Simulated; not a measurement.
These are results of DFT PBE, scalar-relativistic, plane waves, PAW, not measurements. Cutoff 420 eV, Γ-centred k meshes of 216 to 576 points, fixed occupations in insulators, in metals Fermi–Dirac smearing of 0.15 eV (Gaussian, 0.2 eV, where magnetic), no spin polarisation. Some cells are trial structures made by swapping elements. Spin–orbit coupling is left out. Each crystal stands at its own equilibrium volume, in the symmetry named.

Question: Order these crystals by the shear modulus (Hill), lowest first.
A. PtS2 (P-3m1, 3 atoms in the cell, 23.9 Å³/atom, Pt next to 6 S)
B. GaO (P-6m2, 8 atoms in the cell, 15.3 Å³/atom, Ga next to 3 O)
C. BP (F-43m, 2 atoms in the cell, 11.8 Å³/atom, B next to 4 P)
D. K3TeBr (Pm-3m, 5 atoms in the cell, 44.2 Å³/atom, Br next to 6 K)
E. TePb (Fm-3m, 2 atoms in the cell, 35.4 Å³/atom, Pb next to 6 Te)

Answer: D (6 GPa), A (13 GPa), B (19 GPa), E (24 GPa), C (162 GPa).

Time and hardware: 5 timed runs behind this (PBE elastic-constant; inputs of 2 to 8 atoms) took 8.1 s to 19 min of wall time each (median 3.1 min), on 1 to 4 threads of various Arm Neoverse and Intel Xeon processors (where recorded). Some hosts were shared with other jobs. The program was a development build.
